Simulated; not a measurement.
# ZrRu: energy against the total moment, part 2 of 4

Aim: map the energy of ZrRu against its total spin moment, held by a constraint, beside free and non-magnetic runs and runs in a field. Methods of the runs shown: PAW.

DFT PBE; a database cell (COD). The steps go on from the part before.

### 5 Total moment held at 0.2 μB, PAW

input.yaml

```yaml
crystal:
  lattice:
    - [3.253, 0.0, 0.0]
    - [0.0, 3.253, 0.0]
    - [0.0, 0.0, 3.253]
  atoms:
    - { symbol: Zr, position: [0.5, 0.5, 0.5], spin: 0.1 }
    - { symbol: Ru, position: [0.0, 0.0, 0.0], spin: 0.1 }
magnetization:
  spin_polarized: true
  initial_magnetization: 0.2
  spin_locking: { lock_magnetization: hard }
kpoints:
  mp_grid: { grid: [12, 12, 12] }
scf:
  occupations: { method: fermi_dirac, width: 0.03 }
  lower_state_search: "off"
hamiltonian:
  xc: pbe
  pseudopotentials: { kind: paw }
output:
  forces: true
  stress: true
  eigenvalues: true
```

Command:

```console
$ dft run input.yaml --threads 1 --pin off --max-ram 3072MiB --backend cpu --events-out ev --progress --plain --runs-dir out
```

The log of the run, shortened:

```text
Warning: output.stress: scf.convergence.dr2_threshold = 1e-7 eV (the SCF's general default) is looser than the 2e-10 eV advised for a printed stress (1e-10 eV for each atom of the cell: 2). What an SCF threshold leaves in a stress goes as its square root, and in the free energy as the [...]
Pseudopotentials: kind: paw
Pseudopotential: Zr, paw, valence charge 12, recommended cutoff 420 eV (normal)
Pseudopotential: Ru, paw, valence charge 16, recommended cutoff 420 eV (normal)
Functional definition: PBE
[...]
Crystal: 2 atoms, lattice volume = 34.423 Å³
[...]
--- Forces (eV/Å), atoms counted from 1 ---
  atom   1  Zr     0.00000000     0.00000000    -0.00000000
  atom   2  Ru    -0.00000000     0.00000000    -0.00000000
[...]
--- Stress (GPa, compression-positive) ---
        3.014137       0.000000       0.000000
       -0.000000       3.014137       0.000000
        0.000000       0.000000       3.014137
  P = ⅓ Tr σ = 3.0141 GPa (30.141 kbar)
--- Band table (eV; the first three rows and the last of 168) ---
  k-point 0 ↑: bands = ["-53.6575", "-29.9689", "-23.6496", "-23.6496", "-23.6496", "-7.8090", "-7.8090", "-7.8090", "12.1461", "14.0599", "14.0599", "17.2766", "17.2766", "17.2766", "20.6495", "20.6495", "23.7375", "23.7375", "23.7375"]
[...]
```

Wall time 8.8 s (1 thread of Arm Neoverse V1, shared host); peak memory 0.37 GiB.

In short: total moment 0.20 μB; site moments Zr1 0.05, Ru2 0.08 μB; pressure 3.01 GPa; no gap.

### 6 Total moment held at 0.4 μB, PAW

Changes to input.yaml since step 5:

```diff
@@ -6,7 +6,7 @@
   atoms:
-    - { symbol: Zr, position: [0.5, 0.5, 0.5], spin: 0.1 }
-    - { symbol: Ru, position: [0.0, 0.0, 0.0], spin: 0.1 }
+    - { symbol: Zr, position: [0.5, 0.5, 0.5], spin: 0.2 }
+    - { symbol: Ru, position: [0.0, 0.0, 0.0], spin: 0.2 }
 magnetization:
   spin_polarized: true
-  initial_magnetization: 0.2
+  initial_magnetization: 0.4
   spin_locking: { lock_magnetization: hard }
```

Command:

```console
$ dft run input.yaml --threads 1 --pin off --max-ram 3072MiB --backend cpu --events-out ev --progress --plain --runs-dir out
```

The log of the run, shortened:

```text
Warning: output.stress: scf.convergence.dr2_threshold = 1e-7 eV (the SCF's general default) is looser than the 2e-10 eV advised for a printed stress (1e-10 eV for each atom of the cell: 2). What an SCF threshold leaves in a stress goes as its square root, and in the free energy as the [...]
[... 4 set-up lines as earlier in the session ...]
[...]
Crystal: 2 atoms, lattice volume = 34.423 Å³
[...]
--- Forces (eV/Å), atoms counted from 1 ---
  atom   1  Zr     0.00000000    -0.00000000     0.00000000
  atom   2  Ru    -0.00000000    -0.00000000     0.00000000
[...]
--- Stress (GPa, compression-positive) ---
        3.153293      -0.000000      -0.000000
        0.000000       3.153293       0.000000
        0.000000       0.000000       3.153293
  P = ⅓ Tr σ = 3.1533 GPa (31.533 kbar)
--- Band table (eV; the first three rows and the last of 168) ---
  k-point 0 ↑: bands = ["-53.6712", "-29.9623", "-23.6682", "-23.6682", "-23.6682", "-7.8053", "-7.8053", "-7.8053", "12.1182", "14.0210", "14.0210", "17.2641", "17.2641", "17.2641", "20.6164", "20.6164", "23.7364", "23.7364", "23.7364"]
[...]
```

Wall time 8.4 s (1 thread of Arm Neoverse V1, shared host); peak memory 0.37 GiB.

In short: total moment 0.40 μB; site moments Zr1 0.09, Ru2 0.20 μB; pressure 3.15 GPa; no gap.

### 7 Total moment held at 0.7 μB, PAW

Changes to input.yaml since step 6:

```diff
@@ -6,7 +6,7 @@
   atoms:
-    - { symbol: Zr, position: [0.5, 0.5, 0.5], spin: 0.2 }
-    - { symbol: Ru, position: [0.0, 0.0, 0.0], spin: 0.2 }
+    - { symbol: Zr, position: [0.5, 0.5, 0.5], spin: 0.35 }
+    - { symbol: Ru, position: [0.0, 0.0, 0.0], spin: 0.35 }
 magnetization:
   spin_polarized: true
-  initial_magnetization: 0.4
+  initial_magnetization: 0.7
   spin_locking: { lock_magnetization: hard }
```

Command:

```console
$ dft run input.yaml --threads 1 --pin off --max-ram 3072MiB --backend cpu --events-out ev --progress --plain --runs-dir out
```

The log of the run, shortened:

```text
Warning: output.stress: scf.convergence.dr2_threshold = 1e-7 eV (the SCF's general default) is looser than the 2e-10 eV advised for a printed stress (1e-10 eV for each atom of the cell: 2). What an SCF threshold leaves in a stress goes as its square root, and in the free energy as the [...]
[... 4 set-up lines as earlier in the session ...]
[...]
Crystal: 2 atoms, lattice volume = 34.423 Å³
[...]
--- Forces (eV/Å), atoms counted from 1 ---
  atom   1  Zr    -0.00000000    -0.00000000    -0.00000000
  atom   2  Ru    -0.00000000     0.00000000    -0.00000000
[...]
--- Stress (GPa, compression-positive) ---
        3.926071       0.000000       0.000000
       -0.000000       3.926071       0.000000
        0.000000       0.000000       3.926071
  P = ⅓ Tr σ = 3.9261 GPa (39.261 kbar)
--- Band table (eV; the first three rows and the last of 168) ---
  k-point 0 ↑: bands = ["-53.6717", "-29.9594", "-23.6770", "-23.6770", "-23.6770", "-7.8066", "-7.8066", "-7.8066", "12.0779", "13.9725", "13.9725", "17.2543", "17.2543", "17.2543", "20.5804", "20.5804", "23.7280", "23.7280", "23.7280"]
[...]
```

It took 8.8 s on 1 thread of Arm Neoverse V1, shared host; peak memory 0.37 GiB.

Result: total moment 0.70 μB; site moments Zr1 0.13, Ru2 0.39 μB; pressure 3.93 GPa; no gap.

### 8 Total moment held at 1 μB, PAW

input.yaml

```yaml
crystal:
  lattice:
    - [3.253, 0.0, 0.0]
    - [0.0, 3.253, 0.0]
    - [0.0, 0.0, 3.253]
  atoms:
    - { symbol: Zr, position: [0.5, 0.5, 0.5], spin: 0.5 }
    - { symbol: Ru, position: [0.0, 0.0, 0.0], spin: 0.5 }
magnetization:
  spin_polarized: true
  initial_magnetization: 1.0
  spin_locking: { lock_magnetization: hard }
kpoints:
  mp_grid: { grid: [12, 12, 12] }
scf:
  occupations: { method: fermi_dirac, width: 0.03 }
  lower_state_search: "off"
hamiltonian:
  xc: pbe
  pseudopotentials: { kind: paw }
output:
  forces: true
  stress: true
  eigenvalues: true
  write_density: true
  write_potential: true
  elf: true
  volumetric_format: npy
```

Command:

```console
$ dft run input.yaml --threads 1 --pin off --max-ram 3072MiB --backend cpu --events-out ev --progress --plain --runs-dir out
```

The log of the run:

```text
Warning: output.stress: scf.convergence.dr2_threshold = 1e-7 eV (the SCF's general default) is looser than the 2e-10 eV advised for a printed stress (1e-10 eV for each atom of the cell: 2). What an SCF threshold leaves in a stress goes as its square root, and in the free energy as the threshold itself, and one threshold admits the most on a small cell: of the crystals measured, under no hybrid functional and no lock of the moments, on runs that ended without the residual-converged pass, on stresses that held no estimate of that error, the worst erred by over 100 MPa in a component at 1e-7 eV an atom and by under 5 at 1e-10. Set scf.convergence.dr2_threshold to 2e-10 eV or tighter. The threshold is an SCF's pass mark: one that does not reach it within its budget of iterations ends unconverged, or closes short of it on a stop that the run arms, and scf.convergence.dr2_threshold's page says what that costs each kind of run
[... 9 set-up lines as earlier in the session ...]
Crystal: 2 atoms, lattice volume = 34.423 Å³
Basis set: ecut = 420 eV, 691 PW (Γ), exchange–correlation on 48×48×48 points (8 copies of the dense FFT grid, shifted against one another)
Bands: 19, of which v1, the nominal top of the filled ones, is band 14 counted from 1 (13 counted from 0)
[... 2 set-up lines as earlier in the session ...]
Magnetic group: BNS 221.92 (UNI 1594), of the structure as read, at distance tolerance 3.3e-5 Å
k-points: 84 of 1728
[... 6 set-up lines as earlier in the session ...]
Starting moments: Σ|m| = 1 μB on 2 of 2 sites
[... 2 set-up lines as earlier in the session ...]
SCF iter   1: F=—  HF=-10068.356573 eV  |F-HF|=—  |Δ(HF+E_count)|=         —  Δρ=1.36e-1 (↑1.36e-1 ↓1.30e-1)  dr2=4.31e1  dr2_m=4.35e-2  M=1.000 μB ∫|m|=1.000 μB  β_m=0.30  ethr=3.10e-3  ⟨swp⟩=5.1  Hψ=12895  notcnv=0
preconditioner: auto → none  [metal: Δε(μ)=0.019 eV  Ē_g=5.128 eV  σ=0.030 eV  W_gap=0.16  n_scr=6 (ndim 8)  ℏωp=21.9 eV  f_vac=0.000  D(μ)=1.81/eV (n_scr^D=18)  sad-step TF]
SCF iter   2: F=—  HF=-10063.275845 eV  |F-HF|=—  |Δ(HF+E_count)|=    5.08e0  Δρ=2.52e-2 (↑2.05e-2 ↓2.52e-2)  dr2=5.03e-1  dr2_m=3.57e-2  M=1.000 μB ∫|m|=1.000 μB  β_m=0.31  ethr=3.10e-3  ⟨swp⟩=2.7  Hψ=7816  notcnv=0  defer=108
SCF iter   3: F=—  HF=-10063.256500 eV  |F-HF|=—  |Δ(HF+E_count)|=   1.93e-2  Δρ=1.50e-2 (↑1.12e-2 ↓1.50e-2)  dr2=7.04e-2  dr2_m=2.03e-2  M=1.000 μB ∫|m|=1.000 μB  β_m=0.50  ethr=1.80e-3  ⟨swp⟩=2.2  Hψ=4858  notcnv=0  defer=112
SCF iter   4: F=—  HF=-10063.318468 eV  |F-HF|=—  |Δ(HF+E_count)|=   6.20e-2  Δρ=5.97e-3 (↑5.97e-3 ↓5.77e-3)  dr2=3.90e-2  dr2_m=4.03e-3  M=1.000 μB ∫|m|=1.000 μB  β_m=0.51  ethr=2.52e-4  ⟨swp⟩=2.6  Hψ=5826  notcnv=0  defer=98
SCF iter   5: F=—  HF=-10063.322272 eV  |F-HF|=—  |Δ(HF+E_count)|=   3.80e-3  Δρ=1.53e-3 (↑1.33e-3 ↓1.53e-3)  dr2=9.64e-4  dr2_m=4.10e-4  M=1.000 μB ∫|m|=1.000 μB  β_m=0.75  ethr=1.39e-4  ⟨swp⟩=2.3  Hψ=4818  notcnv=0  defer=97
SCF iter   6: F=—  HF=-10063.322389 eV  |F-HF|=—  |Δ(HF+E_count)|=   1.17e-4  Δρ=4.39e-4 (↑3.75e-4 ↓4.39e-4)  dr2=1.07e-4  dr2_m=3.76e-5  M=1.000 μB ∫|m|=1.000 μB  β_m=0.88  ethr=3.44e-6  ⟨swp⟩=2.0  Hψ=6144  notcnv=0  defer=97
SCF iter   7: F=—  HF=-10063.322392 eV  |F-HF|=—  |Δ(HF+E_count)|=   3.03e-6  Δρ=1.74e-4 (↑1.72e-4 ↓1.74e-4)  dr2=1.57e-6  dr2_m=8.69e-6  M=1.000 μB ∫|m|=1.000 μB  β_m=0.94  ethr=3.82e-7  ⟨swp⟩=2.3  Hψ=4709  notcnv=0  defer=97
SCF iter   8: F=—  HF=-10063.322404 eV  |F-HF|=—  |Δ(HF+E_count)|=   1.12e-5  Δρ=6.71e-5 (↑6.71e-5 ↓5.08e-5)  dr2=1.69e-6  dr2_m=9.01e-7  M=1.000 μB ∫|m|=1.000 μB  β_m=0.97  ethr=3.57e-10  ⟨swp⟩=11.5  Hψ=23679  notcnv=0
SCF iter   9: F=—  HF=-10063.322404 eV  |F-HF|=—  |Δ(HF+E_count)|=   7.77e-7  Δρ=2.99e-5 (↑1.84e-5 ↓2.99e-5)  dr2=3.37e-7  dr2_m=1.19e-7  M=1.000 μB ∫|m|=1.000 μB  β_m=0.98  ethr=5.59e-9  ⟨swp⟩=2.0  Hψ=4091  notcnv=0
iter 10 did not close the SCF: its close was put off for a magnetic moment that had not settled (scf_convergence_deferred on its scf_iter line)
SCF iter  10: F=-10063.322404 eV  HF=-10063.322404 eV  |F-HF|=1.18e-8  |Δ(HF+E_count)|=   8.88e-9  Δρ=3.50e-6 (↑3.50e-6 ↓3.38e-6)  dr2=1.55e-8  dr2_m=1.27e-9  M=1.000 μB ∫|m|=1.000 μB  β_m=0.99  ethr=3.57e-10  ⟨swp⟩=8.2  Hψ=19067  notcnv=0
SCF iter  11: F=-10063.322404 eV  HF=-10063.322404 eV  |F-HF|=3.57e-10  |Δ(HF+E_count)|=  5.84e-10  Δρ=6.31e-7 (↑4.12e-7 ↓6.31e-7)  dr2=4.55e-10  dr2_m=2.41e-11  M=1.000 μB ∫|m|=1.000 μB  ethr=5.53e-11  ⟨swp⟩=4.7  Hψ=15492  notcnv=0
SCF 1 converged in 11 iterations: F = -10063.322404 eV  dr2 = 4.55e-10
SCF converged after 11 iterations
Stability checked in part: among states of this total moment the steps that led to this state did not find it unstable. No probe was made; neither looks for a lower state of another moment (fixed_total_moment; see scf.lower_state_search)
Magnetization: 1.0000 μB (14.5000 up, 13.5000 down)
Absolute magnetization: 1.0000 μB (∫|ρ↑−ρ↓|, with the PAW one-centre terms)
Spin contamination: 0.0020 ħ² per cell (⟨S²⟩ above its minimum at these occupations)
Per-site moments (μB) at R_I (Å): [(0.18241946741925447, 1.1620870133856962), (0.5719793356197169, 1.1620870133856962)]
Free energy (F): -10063.322404 eV
Harris-Foulkes:  -10063.322404 eV  (|F-HF|=3.57e-10)
Internal energy: -10063.315177 eV  (E = F + TS)
E sigma→0 (E₀):  -10063.318791 eV
Entropy (-TS):   -0.007227 eV (-3.614 meV/atom)
Fermi energy:    18.724340 (↑ 19.517621, ↓ 17.931060) eV
--- Per-component energies (eV) ---
  E_band       = -160.688033
  E_kinetic    = 852.494350
  E_local      = -2052.696131  (includes V_loc(G=0)·N_el)
  E_nonlocal   = 424.208312
  E_hartree    = 675.534039
  E_xc         = -353.698323
  E_vxc        = -432.076378  (∫ρ·V_xc dr)
  E_paw        = -6415.688606  (= ΣΔE_a)
  E_vpaw       = -303.685311  (= ΣTr[D̂ρ^β])
  E_aug_tail   = -0.000160  (compensation charges beyond the density's cutoff)
  E_ewald      = -3193.468659
  E_smearing   = -0.007227  (= −TS)
  E_closure    = 0.000000  (closes the sum)
  Σ components = -10063.322404   (vs F -10063.322404, Δ=0.00e0)
--- Forces (eV/Å), atoms counted from 1 ---
  atom   1  Zr     0.00000000    -0.00000000     0.00000000
  atom   2  Ru    -0.00000000     0.00000000    -0.00000000
  max |Σ_I F_I| component: 2.25e-29 eV/Å
--- Stress (GPa, compression-positive) ---
        4.983429       0.000000       0.000000
        0.000000       4.983429       0.000000
        0.000000       0.000000       4.983429
  P = ⅓ Tr σ = 4.9834 GPa (49.834 kbar)
--- Band table (eV; the first three rows and the last of 168) ---
  k-point 0 ↑: bands = ["-53.7137", "-29.9337", "-23.7256", "-23.7256", "-23.7256", "-7.7874", "-7.7874", "-7.7874", "12.0397", "13.9247", "13.9247", "17.2088", "17.2088", "17.2088", "20.5485", "20.5485", "23.7231", "23.7231", "23.7231"]
  k-point 1 ↑: bands = ["-53.7133", "-29.9318", "-23.7296", "-23.7249", "-23.7249", "-7.8236", "-7.7863", "-7.7863", "12.1859", "13.9927", "14.0398", "17.1941", "17.1941", "17.2478", "20.3870", "20.6076", "23.2321", "23.2321", "23.6322"]
  k-point 2 ↑: bands = ["-53.7124", "-29.9264", "-23.7405", "-23.7231", "-23.7231", "-7.9215", "-7.7833", "-7.7833", "12.6070", "14.1930", "14.3597", "17.1595", "17.1595", "17.3590", "19.9406", "20.7537", "22.2907", "22.2907", "23.3825"]
  k-point 83 ↓: bands = ["-53.2987", "-29.6908", "-23.3687", "-23.3687", "-23.3687", "-8.0465", "-8.0465", "-8.0465", "16.4265", "16.4265", "16.4265", "17.1326", "17.1326", "17.1326", "19.4086", "19.4086", "24.3021", "24.3021", "25.6455"]
```

It took 12 s on 1 thread of Arm Neoverse V1, shared host; peak memory 0.38 GiB.

Read from it: total moment 1.00 μB; site moments Zr1 0.18, Ru2 0.57 μB; pressure 4.98 GPa; no gap.

Density in a lattice plane of the grid's cell (edges 3.25 and 3.25 Å, at 0.000 of the third edge), which holds Ru.

Ten even steps from '0' (0.17 e/Å³) to '9' (10.14 e/Å³):
```
998742100000000000124789
887532100000000000123578
655421000000000000012455
332210000000000000001223
111000000000000000000011
000000000000000000000000
000000000000000000000000
000000000000000000000000
000000000000000000000000
000000000000000000000000
000000000000000000000000
000000000000000000000000
000000000000000000000000
000000000000000000000000
111000000000000000000011
332210000000000000001223
655421000000000000012455
887532100000000000123578
998742100000000000124789
998753100000000000135789
```
Columns run along the first of these edges and rows up along the second, over one cell in 24 and 20 even steps from the bottom left corner. Atoms in the plane (fractional): Ru at (0.00, 0.00).

ELF in the same plane.

Ten even steps from '0' (0.15) to '9' (0.66):
```
357997411124442111479975
789997411134443111479998
899985322234543222358999
777754322345554322345777
444432223444444432223444
111122334444444443322111
001123344333333344332110
122334443322222334443322
334444443221112234444443
444455443211111234455444
334444443221112234444443
122334443322222334443322
001123344333333344332110
111122334444444443322111
444432223444444432223444
777754322345554322345777
899985322234543222358999
789997411134443111479998
357997411124442111479975
025897410123432101479852
```
Columns run along the first of these edges and rows up along the second, over one cell in 24 and 20 even steps from the bottom left corner. Atoms in the plane (fractional): Ru at (0.00, 0.00).

Both are smooth fields of the valence electrons: close to the nuclei they are not physical.

Spin density (up less down) in a lattice plane of the grid's cell (edges 3.25 and 3.25 Å, at 0.000 of the third edge), which holds Ru.

Values in e/Å³, 12 rows by 12 columns:
```
0.32 0.22 0.19 0.11 0.04 0.02 0.01 0.02 0.04 0.11 0.19 0.22
0.33 0.19 0.08 0.04 0.02 0.01 0.01 0.01 0.02 0.04 0.08 0.19
0.16 0.11 0.04 0.02 0.02 0.01 0.01 0.01 0.02 0.02 0.04 0.11
0.05 0.04 0.02 0.02 0.02 0.02 0.02 0.02 0.02 0.02 0.02 0.04
0.02 0.02 0.01 0.01 0.02 0.02 0.02 0.02 0.02 0.01 0.01 0.02
0.01 0.01 0.01 0.01 0.02 0.02 0.02 0.02 0.02 0.01 0.01 0.01
0.02 0.02 0.01 0.01 0.02 0.02 0.02 0.02 0.02 0.01 0.01 0.02
0.05 0.04 0.02 0.02 0.02 0.02 0.02 0.02 0.02 0.02 0.02 0.04
0.16 0.11 0.04 0.02 0.02 0.01 0.01 0.01 0.02 0.02 0.04 0.11
0.33 0.19 0.08 0.04 0.02 0.01 0.01 0.01 0.02 0.04 0.08 0.19
0.32 0.22 0.19 0.11 0.04 0.02 0.01 0.02 0.04 0.11 0.19 0.22
0.33 0.32 0.33 0.16 0.05 0.02 0.01 0.02 0.05 0.16 0.33 0.32
```
Columns run along the first of these edges and rows up along the second, over one cell in 12 and 12 even steps from the bottom left corner. Atoms in the plane (fractional): Ru at (0.00, 0.00).

(Part 2 of 4 ends here.)
